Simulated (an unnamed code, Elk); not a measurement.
**unnamed-code LAPW against Elk on Au**

```
CELL_PARAMETERS angstrom
2.90000 0.00000 0.00000
-1.45000 2.51147 0.00000
0.00000 0.00000 4.88000
ATOMIC_POSITIONS crystal
Au 0.33333 0.66667 0.75000
Au 0.66667 0.33333 0.25000
```

Atom numbers follow the list: Au1, Au2.

The cell is COD entry 1545302, as deposited and not checked against the literature; nothing was relaxed.

Spin–orbit coupling is left out, though it moves levels of the heavy atoms by tenths of an eV or more.

All numbers are computed: DFT, PBE, all-electron LAPW, scalar-relativistic (unnamed code); DFT, PBE, all-electron APW+lo, Dirac cores, scalar-relativistic bands (Elk 11.2.3 with local patches).

For LAPW: a Γ-centred 14×14×8 k mesh, Fermi–Dirac smearing of 0.03 eV, basis error target 0.5 meV/atom, no spin polarisation. Elk uses a Γ-centred 11×11×6 k mesh, Fermi–Dirac smearing of 0.0816 eV, R·Kmax = 8 on the mean sphere radius, lmax = 10.

Levels are in eV from the Fermi level of each run, named by the unnamed code's filling and matched by band index.

Problem. Give the gap or its absence and band levels at some symmetry points as each program finds them.

Solution. Gap: none: bands cross the Fermi level, a metal.
| quantity | unnamed code | Elk | difference |
| --- | --- | --- | --- |
| third level below zero at M (0.500, 0.000, 0.000) | -1.935 | -1.899 | +0.036 |
| highest filled level at M (0.500, 0.000, 0.000) | -1.672 | -1.632 | +0.040 |
| lowest empty level at M (0.500, 0.000, 0.000) | 0.375 | 0.401 | +0.026 |
| third empty level at M (0.500, 0.000, 0.000) | 5.638 | 5.658 | +0.020 |
| third level below zero at L (0.500, 0.000, 0.500) | -2.346 | -2.316 | +0.030 |
| highest filled level at L (0.500, 0.000, 0.500) | -1.740 | -1.697 | +0.043 |
| lowest empty level at L (0.500, 0.000, 0.500) | 0.540 | 0.559 | +0.019 |
| third empty level at L (0.500, 0.000, 0.500) | 3.774 | 3.797 | +0.023 |
| third level below zero at K (0.333, 0.333, 0.000) | -2.406 | -2.375 | +0.031 |
| highest filled level at K (0.333, 0.333, 0.000) | -2.331 | -2.298 | +0.033 |
| lowest empty level at K (0.333, 0.333, 0.000) | 2.280 | 2.296 | +0.016 |
| third empty level at K (0.333, 0.333, 0.000) | 3.823 | 3.850 | +0.027 |

Problem. How closely do the listed levels (all under 8 eV) agree, and where least?

Solution. On average within 29 meV; the largest difference is 43 meV, for the highest filled level at L (0.500, 0.000, 0.500). Mesh, smearing or basis can differ between the runs, so the differences give a measure of numerical error and don't rank the programs.

Wall time with 2 atoms in the input: unnamed code, 69 s, on one thread (processor not recorded). The unnamed code was a development build.
